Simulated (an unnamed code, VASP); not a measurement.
## BeTe: VASP beside the unnamed code

```xyz
2
Lattice="0.1440 2.8438 2.8438 2.8438 0.1440 2.8438 2.8438 2.8438 0.1440" Properties=species:S:1:pos:R:3 pbc="T T T"
Be    0.0000    0.0000    0.0000
Te    4.3737    4.3737    4.3737
```

Alike in both runs: task single point; functional PBE; k mesh 10 × 10 × 10; occupations gaussian, width 0.05 eV; no spin polarisation.

|  | VASP | unnamed code |
| --- | --- | --- |
| version | VASP 6.6.1 | unnamed code |
| potentials or method | VASP PAW PBE potentials, release 64 (Be, Te) | scalar-relativistic, plane waves, PAW |
| plane-wave cutoff (eV) | 520 | 420 |
| valence electrons in the cell | 8 | 18 |

```tsv
	VASP	unnamed code	unnamed code less VASP
gap on the k mesh at the Fermi level (eV)	1.62	1.64	+0.016
least direct gap on the mesh (eV)	2.50	2.51	+0.016
pressure (GPa)	5.1	4.9	-0.19
largest component of the traceless stress (GPa)	3.44	3.41	-0.028
rms of the force components (eV/Å)	0.231	0.224	-0.0072
```

Atom by atom the forces differ by 0.007 eV/Å (rms over components). The functional is the same, so the differences come from potentials, cutoffs and numerics. The two sets of potentials don't hold the same shells in valence.

Caveats: spin-orbit coupling is left out, which moves the levels of the heavy elements. A hybrid or GW would open this gap; PBE tends to underestimate it. A k mesh can miss the band edges.
